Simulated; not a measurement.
A first try at cell relaxations under several functionals of AlAs, space group Fm-3m, using the program, Python API.

The script reads `alas.cif`:
```cif
data_AlAs
_cell_length_a 3.745482
_cell_length_b 3.745482
_cell_length_c 3.745482
_cell_angle_alpha 60.00000
_cell_angle_beta 60.00000
_cell_angle_gamma 60.00000
_symmetry_space_group_name_H-M 'P 1'
_symmetry_Int_Tables_number 1
loop_
_symmetry_equiv_pos_as_xyz
'x, y, z'
loop_
_atom_site_label
_atom_site_type_symbol
_atom_site_fract_x
_atom_site_fract_y
_atom_site_fract_z
Al1 Al    0.500000    0.500000    0.500000
As2 As    0.000000    0.000000    0.000000
```

`run_lattice.py`:
```python
'''Relaxed cell of AlAs under several functionals.'''

import dft
from ase.io import read
import numpy as np

def edges_and_angles(cell):
    cell = np.asarray(cell)
    a, b, c = np.linalg.norm(cell, axis=1)
    cosines = cell[1] @ cell[2] / (b * c), cell[0] @ cell[2] / (a * c), cell[0] @ cell[1] / (a * b)
    return (a, b, c, *np.degrees(np.arccos(cosines)))


def main() -> None:
    atoms = read('alas.cif')
    crystal = dft.Crystal.from_ase(atoms)

    base = (
        crystal.calculation()
        .basis(470)
        .kpoints(mesh=(8, 8, 8), center='gamma')
        .occupations('fixed')
        .relax(cell=True, max_steps=40)
    )

    levels = [('blyp', 'd3bj'), ('pbesol', 'd3bj'), ('pbesol', 'none')]
    print('level            a       b       c    alpha   beta  gamma  V/atom  steps')
    for name, dispersion in levels:
        seen = []
        run = base.functional(name, dispersion=dispersion).session().plan()
        result = run.execute(on_event=lambda e: seen.append(e) if e['event'] == 'relax_step' else None)
        cell = result.lattice.cell_ang
        label = name if dispersion == 'none' else f'{name}+{dispersion}'
        print('{:13s} {:7.4f} {:7.4f} {:7.4f} {:6.2f} {:6.2f} {:6.2f}'.format(label, *edges_and_angles(cell)), f'{abs(np.linalg.det(cell)) / len(result.lattice.sites):7.3f} {len(seen):5d}')


if __name__ == '__main__':
    main()
```

```console
$ python run_lattice.py
level            a       b       c    alpha   beta  gamma  V/atom  steps
RunWarning: iter 1: σ=0 fill of 9 bands saw a band overlap (occupied 9.9496 eV > unoccupied 7.5722 eV) — on an unconverged iterate often a transient of an unconverged empty band; one that stands at the close is told there (band_overlap_at_count); if the run fails to converge, the spectrum is likely genuinely metallic [...]
RunWarning: the bands overlap at the fill by count (9 filled at each k-point of a channel): the highest filled level, 10.843555 eV at k-index 11, stands 2.4454 eV over the lowest empty one, 8.398205 eV at k-index 20, so that a fill of the lowest levels lies lower and no gap is reported. A metal, or a carrier in a [...]
blyp+d3bj      3.6820  3.6820  3.6820  60.00  60.00  60.00  17.649     4
pbesol+d3bj    3.6533  3.6533  3.6533  60.00  60.00  60.00  17.239     5
pbesol         3.6981  3.6981  3.6981  60.00  60.00  60.00  17.881     4
```
(Warnings from the package without file and line, shortened, repeats left out.)

No error stopped it. What is wrong with the input all the same?

The fault: fixed occupations, though the bands overlap at this level of theory. Mended:

```diff
--- before
+++ after
@@ -21,3 +21,3 @@
         .kpoints(mesh=(8, 8, 8), center='gamma')
-        .occupations('fixed')
+        .occupations('fermi_dirac', width=0.05)
         .relax(cell=True, max_steps=40)
```

After the fix:

Running `python run_lattice.py` prints:
```text
level            a       b       c    alpha   beta  gamma  V/atom  steps
blyp+d3bj      3.6931  3.6931  3.6931  60.00  60.00  60.00  17.809     4
pbesol+d3bj    3.6629  3.6629  3.6629  60.00  60.00  60.00  17.375     5
pbesol         3.7079  3.7079  3.7079  60.00  60.00  60.00  18.023     4
```

What to keep in mind:
- Forces vanish by symmetry, so the ions can't move, and the end may be a saddle.
- BLYP and dispersion corrections can be off by several per cent in the lattices of metals, and by several GPa in the pressure at a fixed cell.
- The mesh is modest for a metal, so energies can be off by several to tens of meV an atom and pressures by half a GPa or more; differences at equal mesh fare better.
- Edges and angles are those of the cell as typed, here a primitive one, not of the conventional cell.
- This cell is a computed structure, which may not be the phase found in nature.
- Finished in 14 s on 1 thread of Arm Neoverse V1, with other jobs on the host, peak memory 0.45 GiB.
